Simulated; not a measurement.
## Strain response of MoPt₂

The calculation used DFT PBEsol, scalar-relativistic, plane waves, PAW. Settings: 420 eV cutoff, 14×10×6 k-mesh, Gaussian smearing of 0.10 eV, no spin polarisation.

Starting point, cell and atoms relaxed:

```yaml
crystal:
  lattice:
    - [2.74478, 0.00000, 0.00000]
    - [0.00000, 3.93294, 0.00000]
    - [0.00000, 0.00000, 8.26303]
  atoms:
    - { symbol: Mo, position: [0.00000, 0.00000, 0.00000] }
    - { symbol: Mo, position: [0.50000, 0.50000, 0.50000] }
    - { symbol: Pt, position: [0.50000, 0.50000, 0.83663] }
    - { symbol: Pt, position: [0.00000, 0.00000, 0.66337] }
    - { symbol: Pt, position: [0.00000, 0.00000, 0.33663] }
    - { symbol: Pt, position: [0.50000, 0.50000, 0.16337] }
```

Deformation: uniaxial strain along a, with the lengths of b and c and the atoms relaxed and the angles held, all within the symmetry that the strain leaves. Energies are extrapolated to zero smearing. On this cell's mesh the reference holds a stress of up to 0.19 GPa.

Spin–orbit coupling is left out, which can shift energies with elements as heavy as these.

Problem. Give the structure at +2.0 %.

Solution.
```yaml
crystal:
  lattice:
    - [2.79968, 0.00000, 0.00000]
    - [0.00000, 3.89010, 0.00000]
    - [0.00000, 0.00000, 8.25822]
  atoms:
    - { symbol: Mo, position: [0.00000, 0.00000, 0.00000] }
    - { symbol: Mo, position: [0.50000, 0.50000, 0.50000] }
    - { symbol: Pt, position: [0.50000, 0.50000, 0.83656] }
    - { symbol: Pt, position: [0.00000, 0.00000, 0.66344] }
    - { symbol: Pt, position: [0.00000, 0.00000, 0.33656] }
    - { symbol: Pt, position: [0.50000, 0.50000, 0.16344] }
```
Space group Immm (71), 5.9 meV/atom over the relaxed crystal.

Wall times with 6 atoms in the input, where recorded: PBEsol single point, 40 s on one thread of Arm Neoverse V2; PBEsol cell relaxation (6 runs), 4.4 to 6.5 min each on one thread of Arm Neoverse V1. Launch command: `dft run input.yaml --threads 1 --pin off --max-ram 2560MiB --backend cpu --events-out ev --progress --plain --runs-dir out`. This isn't a like-for-like benchmark. The hosts were shared, and the program was a development build.
